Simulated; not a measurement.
The system is CsPbCl3.

```
Pb Cs Cl
1.0
     5.60500    0.00000    0.00000
     0.00000    5.60500    0.00000
     0.00000    0.00000    5.60500
Pb Cs Cl
1 1 3
Direct
  0.50000 0.50000 0.50000
  0.00000 0.00000 0.00000
  0.50000 0.00000 0.50000
  0.00000 0.50000 0.50000
  0.50000 0.50000 0.00000
```

A run of the program on this cell left the log below. Logs are shortened: lines on timing, memory, paths and dates and some standing lists are left out, and cuts for length are marked.

```text
Warning: RAYON_NUM_THREADS=4 ignored (pool sized by the plan → 4); use --threads N
LAPW: plane waves up to 7.124 Å⁻¹, error target 2.0e-3 eV per atom; small_component_spin mean_spin; Cl in spheres of 1.251 Å, 15 of its electrons in bands, Dirac shells []; Cs in spheres of 1.552 Å, 27 of its electrons in bands, Dirac shells []; Pb in spheres of 1.552 Å, 36 of its electrons in bands, Dirac shells [] (how accurate: hamiltonian.pseudopotentials.lapw.basis_error, Limitations)
Engine: dft, x86_64-unknown-linux-gnu
Pseudopotentials: kind: all_electron
Pseudopotential: Pb, LAPW, valence charge 36, lapw/all_electron/scalar/gaussian/Pb, Koelling and Harmon's equation, gaussian nucleus
Pseudopotential: Cs, LAPW, valence charge 27, lapw/all_electron/scalar/gaussian/Cs, Koelling and Harmon's equation, gaussian nucleus
Pseudopotential: Cl, LAPW, valence charge 15, lapw/all_electron/scalar/gaussian/Cl, Koelling and Harmon's equation, gaussian nucleus
Functional definition: r2SCAN
  parameter k0 = 0.174
  parameter k1 = 0.065
[... 48 lines left out ...]
  atom   2  Cs    -0.00000000    -0.00000000     0.00000000
  atom   3  Cl     0.00000000     0.00000000    -0.00000000
  atom   4  Cl     0.00000000     0.00000000     0.00000000
  atom   5  Cl     0.00000000    -0.00000000     0.00000000
  max |Σ_I F_I| component: 1.91e-30 eV/Å
--- Stress (GPa, compression-positive) ---
        0.949151      -0.000000       0.000000
       -0.000000       0.949151       0.000000
        0.000000       0.000000       0.949151
  P = ⅓ Tr σ = 0.9492 GPa (9.492 kbar)
--- Band table (eV; the first three rows and the last of 10) ---
  k-point 0: bands = ["-245.1351", "-245.1351", "-245.1351", "-213.9965", "-181.9270", "-181.9270", "-181.9270", "-181.8651", "-181.8651", "-181.8651", "-181.8651", "-181.8651", "-181.8651", "-153.2003", "-153.2003", "-153.2003", "-136.3710", "-124.0734", "-124.0702", "-124.0702", "-124.0702", "-124.0676", "-124.0676", "-124.0676", "-77.5835", "-77.5835", "-77.5835", "-64.4913", "-64.4913", "-64.4911", "-64.4911", "-64.4911", "-16.3558", "-11.8099", "-11.8099", "-11.5385", "-11.5385", "-11.5385", "-10.2632", "-9.3527", "-9.3527", "-2.7959", "-2.7959", "-2.7959", "-0.9755", "0.7833", "0.7833", "0.7833", "2.8094", "2.8094", "2.8094", "2.9215", "2.9215", "2.9215", "9.4629", "10.2703", "10.2703", "11.2667", "11.2667", "11.2667", "12.3353", "12.3353", "12.3353", "14.4615", "14.4615"]
  k-point 1: bands = ["-245.1351", "-245.1351", "-245.1351", "-213.9965", "-181.9270", "-181.9270", "-181.9270", "-181.8651", "-181.8651", "-181.8651", "-181.8651", "-181.8651", "-181.8651", "-153.2003", "-153.2003", "-153.2003", "-136.3710", "-124.0734", "-124.0702", "-124.0702", "-124.0702", "-124.0676", "-124.0676", "-124.0676", "-77.5835", "-77.5835", "-77.5835", "-64.4913", "-64.4913", "-64.4911", "-64.4911", "-64.4911", "-16.3550", "-11.8098", "-11.7692", "-11.5390", "-11.5390", "-11.5385", "-10.2143", "-9.4712", "-9.3520", "-2.7896", "-2.7883", "-2.7883", "-1.4944", "0.8095", "0.8095", "1.6114", "2.7698", "2.7761", "2.7761", "2.8833", "2.8833", "2.9727", "9.8242", "10.5503", "10.5528", "11.2801", "11.3786", "11.3786", "11.4064", "12.3853", "12.3853", "13.8958", "14.5097"]
  k-point 2: bands = ["-245.1351", "-245.1351", "-245.1351", "-213.9965", "-181.9270", "-181.9270", "-181.9270", "-181.8651", "-181.8651", "-181.8651", "-181.8651", "-181.8651", "-181.8651", "-153.2003", "-153.2003", "-153.2003", "-136.3710", "-124.0734", "-124.0702", "-124.0702", "-124.0702", "-124.0676", "-124.0676", "-124.0676", "-77.5835", "-77.5835", "-77.5835", "-64.4913", "-64.4913", "-64.4911", "-64.4911", "-64.4911", "-16.3536", "-11.8096", "-11.7007", "-11.5399", "-11.5399", "-11.5384", "-10.0569", "-9.7443", "-9.3508", "-2.7797", "-2.7758", "-2.7758", "-1.9756", "0.8539", "0.8539", "2.2376", "2.7079", "2.7222", "2.7222", "2.8208", "2.8208", "3.6475", "9.4038", "10.6654", "11.0972", "11.3737", "11.4236", "11.4236", "11.7461", "12.9096", "12.9096", "13.0896", "13.8502"]
  k-point 9: bands = ["-245.1351", "-245.1351", "-245.1351", "-213.9965", "-181.9270", "-181.9270", "-181.9270", "-181.8651", "-181.8651", "-181.8651", "-181.8651", "-181.8651", "-181.8651", "-153.2003", "-153.2003", "-153.2003", "-136.3710", "-124.0734", "-124.0702", "-124.0702", "-124.0702", "-124.0676", "-124.0676", "-124.0676", "-77.5835", "-77.5835", "-77.5835", "-64.4913", "-64.4913", "-64.4911", "-64.4911", "-64.4911", "-16.3502", "-11.6250", "-11.6250", "-11.5414", "-11.5414", "-11.5414", "-9.8862", "-9.7904", "-9.7904", "-3.4136", "-2.8403", "-2.8403", "-2.8269", "2.1965", "2.2596", "2.2596", "2.4852", "2.4852", "3.1708", "3.1708", "3.2027", "5.0819", "8.3851", "8.3851", "8.5431", "11.4007", "11.7970", "11.7970", "11.8364", "12.7071", "12.7071", "14.0104", "14.3250"]
```

Problem. Write the input and the command behind it.

Solution. Band structure with r2SCAN, no spin polarisation. The files as run (others can give the same):

input.yaml
```yaml
crystal:
  lattice:
    - [5.605, 0.0, 0.0]
    - [0.0, 5.605, 0.0]
    - [0.0, 0.0, 5.605]
  atoms:
    - { symbol: Pb, position: [0.5, 0.5, 0.5] }
    - { symbol: Cs, position: [0.0, 0.0, 0.0] }
    - { symbol: Cl, position: [0.5, 0.0, 0.5] }
    - { symbol: Cl, position: [0.0, 0.5, 0.5] }
    - { symbol: Cl, position: [0.5, 0.5, 0.0] }
kpoints:
  mp_grid: { grid: [5, 5, 5] }
  band_path:
    path:
      - [0.0, 0.0, 0.0]
      - [0.0, 0.5, 0.0]
      - [0.5, 0.5, 0.0]
      - [0.0, 0.0, 0.0]
      - [0.5, 0.5, 0.5]
      - [0.0, 0.5, 0.0]
    npoints: 6
scf:
  occupations: { method: fermi_dirac, width: 0.05 }
hamiltonian:
  xc: r2scan
  pseudopotentials: { kind: all_electron, lapw: { basis_error: 0.002 } }
output:
  forces: true
  stress: true
  eigenvalues: true
```

Potentials or basis: all-electron LAPW, scalar-relativistic.
Command:
```bash
$ dft run input.yaml --threads 4 --pin off --max-ram 12288MiB --backend cpu --events-out ev --progress --plain --runs-dir out
```

Caveat: spin-orbit coupling is left out, which moves the levels of the heavy elements.

Timing: the r2SCAN band structure behind this (5 atoms in its input) took 11 s (wall time) on 4 threads of AMD EPYC 7R13 (Zen 3), with a peak memory of 0.63 GiB. The host was shared, and the program was a development build.
